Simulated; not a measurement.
# B5H12NO12 — ¹¹B nuclear quadrupole resonance

Cell: a computed structure from the Materials Project (it need not be an observed phase), taken as it stands.

Space group Aea2 (No. 41); a = 11.4607, b = 11.1140, c = 9.3327 Å.

| site | Wyckoff | site symmetry | x | y | z |
| --- | --- | --- | --- | --- | --- |
| B1 | 4a | ..2 | 0.5000 | 0.0000 | 0.1043 |
| B3 | 8b | 1 | 0.3190 | 0.9025 | 0.1993 |
| B7 | 8b | 1 | 0.3002 | 0.5540 | 0.5175 |
| H11 | 8b | 1 | 0.1784 | 0.8248 | 0.2798 |
| H15 | 8b | 1 | 0.2587 | 0.6805 | 0.3732 |
| H19 | 8b | 1 | 0.5005 | 0.7421 | 0.7385 |
| H23 | 8b | 1 | 0.5093 | 0.8524 | 0.8474 |
| H27 | 8b | 1 | 0.0410 | 0.9394 | 0.0856 |
| H31 | 8b | 1 | 0.9383 | 0.4563 | 0.4570 |
| N | 4a | ..2 | 0.0000 | 0.0000 | 0.0186 |
| O37 | 8b | 1 | 0.4376 | 0.9127 | 0.1978 |
| O41 | 8b | 1 | 0.4184 | 0.5688 | 0.5117 |
| O45 | 8b | 1 | 0.2486 | 0.9723 | 0.1110 |
| O49 | 8b | 1 | 0.2657 | 0.8211 | 0.2886 |
| O53 | 8b | 1 | 0.2235 | 0.6161 | 0.4326 |
| O57 | 8b | 1 | 0.4698 | 0.8234 | 0.7596 |

One atom of each set is listed; the run and its k-mesh use a cell of 60 atoms with edges of 11.46, 7.26, 7.26 Å.

Level of theory: DFT, r2SCAN, plane waves and PAW, scalar-relativistic, 500 eV cutoff, Γ-centred 2×3×3 k-points, Fermi–Dirac smearing 0.02 eV.

¹¹B: I = 3/2, Q = 40.59 mb (year-2017 value). Static lattice, zero field.

Task: Predict the zero-field ¹¹B lines of each site.

Result: For I = 3/2 there is one line, ν = (|C_Q|/2)(1 + η²/3)^½.

```json
{"site": "B1", "atoms": "2", "V_zz (10²¹ V/m²)": "-0.25", "C_Q (MHz)": "-0.250", "η": "0.13", "line frequencies (MHz)": "0.125"}
{"site": "B3", "atoms": "4", "V_zz (10²¹ V/m²)": "2.51", "C_Q (MHz)": "2.46", "η": "0.23", "line frequencies (MHz)": "1.24"}
{"site": "B7", "atoms": "4", "V_zz (10²¹ V/m²)": "2.50", "C_Q (MHz)": "2.45", "η": "0.19", "line frequencies (MHz)": "1.23"}
```

Task: And for ¹⁰B (I = 3, Q = 84.59 mb) on B3?

Result: C_Q scales with Q to 5.14 MHz, with lines at 0.00034, 0.0229, 0.157, 0.240, 0.397, 0.653, 0.676, 0.894, 0.916, 1.26, 1.26, 1.29, 1.29 MHz.

At B3 and B7 V_zz stands upright on the plane through its three neighbours (within 1°) in each case.

The largest force is 0.6 eV/Å, so the atoms aren't at the calculated equilibrium and relaxing them would move these values.

The run took 5.4 min of wall time (5.4 min of CPU time) and 2.1 GiB at its peak, on 1 thread of Arm Neoverse V1 (aarch64; 8 cores open to the job, memory cap 2.5 GiB, no GPU), a shared host with a load of 0.3 a core.
